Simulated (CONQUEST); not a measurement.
GeSe:

```
Se Ge
1.0
     3.82000    0.00000    0.00000
     0.00000    4.38000    0.00000
     0.00000    0.00000   10.79000
Se Ge
4 4
Direct
  0.25000 0.50300 0.14800
  0.25000 0.99700 0.64800
  0.75000 0.00300 0.35200
  0.75000 0.49700 0.85200
  0.25000 0.10600 0.87900
  0.25000 0.39400 0.37900
  0.75000 0.60600 0.62100
  0.75000 0.89400 0.12100
```

Base run:

| Quantity | Value |
| --- | --- |
| Program | CONQUEST 1.3 |
| Functional | PBE |
| Potentials or basis | PseudoDojo NC PBE, SZP, grid cutoff 120 Ha |
| k mesh | 7 × 6 × 3 |
| Occupations | fermi-dirac, width 0.05 eV |
| Spin | no spin polarisation |

Its results: band gap on the k mesh 0.61 eV, indirect (least direct gap 0.67 eV); pressure 7.2 GPa; largest force 1.001 eV/Å.

Q: After a change of settings the same cell gave: band gap on the k mesh 0.64 eV, indirect (least direct gap 0.72 eV); pressure 4.6 GPa; largest force 0.458 eV/Å. Which change was it?
A. k mesh from 7 × 6 × 3 to 6 × 5 × 2
B. potentials or basis from PseudoDojo NC PBE, SZP, grid cutoff 120 Ha to PseudoDojo NC PBE, DZ, grid cutoff 120 Ha
C. potentials or basis from PseudoDojo NC PBE, SZP, grid cutoff 120 Ha to PseudoDojo NC PBE, DZP, grid cutoff 120 Ha
D. potentials or basis from PseudoDojo NC PBE, SZP, grid cutoff 120 Ha to PseudoDojo NC PBE, SZ, grid cutoff 120 Ha

A: C.

Caveats: an odd mesh through Γ misses points on the zone boundary, where band edges often lie; the basis of atomic orbitals isn't converged, which shifts pressures, moduli and gaps; the atomic basis is small (some runs); forces of over 1 eV/Å show positions far from the minimum, so gaps and moduli don't describe the material at rest (some runs).

Time and hardware: 8 timed runs behind this (PBE single point) took 24 s to 2.1 min of wall time each (median 75 s), on one thread of Intel Xeon 6975P-C (Granite Rapids) or Intel Xeon Platinum 8259CL (Skylake/Cascade Lake). Launch command: `Conquest`. The hosts were shared with other jobs.
